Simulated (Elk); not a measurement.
Runs of Elk 11.2.3 (patched build) on ZrBr. The structure is trigonal, space group P-3m1 (No. 164). The conventional cell has a = 3.454 Å, b = 3.454 Å, c = 9.989 Å, α = 90.00°, β = 90.00°, γ = 120.00°. Zr (site symmetry 3m) has 3 Br at 2.78 Å and 3 Zr at 3.17 Å as nearest neighbours. Br (site symmetry 3m) is surrounded by 3 Zr at 2.78 Å. The cell comes from a database or a generator and needn't be the stable form of this composition.

| level | V0 of scaled cells (Å³/atom) | B0 (GPa) |
| --- | --- | --- |
| revPBE+D3(BJ) | (a) | 77 |
| revPBE+D3 | (b) | 73 |
| revPBE+D4 | 25.54 | 73 |
| revPBE | 26.48 | 67 |

Alike in all rows: task equation of state; potentials or basis APW+lo converged; no spin polarisation; cell as given; k mesh 9 × 9 × 3; smearing fermi-dirac 0.05 eV; rgkmax 10.

Question: Estimate the missing entries.

Answer: (a) 24.87; (b) 25.43.

Caveats: the cell was scaled at fixed shape and fractional positions, which overstates the stiffness of a crystal with free parameters, most of all of layers and chains; this functional lacks dispersion, which binds the layers, so the pressure and a relaxed spacing across them are unreliable (some runs).

Cost: the revPBE+D3(BJ) equation of state behind this (4 atoms in its input) took 13 min on 4 threads of Intel Xeon 6975P-C (Granite Rapids). The host was shared with other jobs.
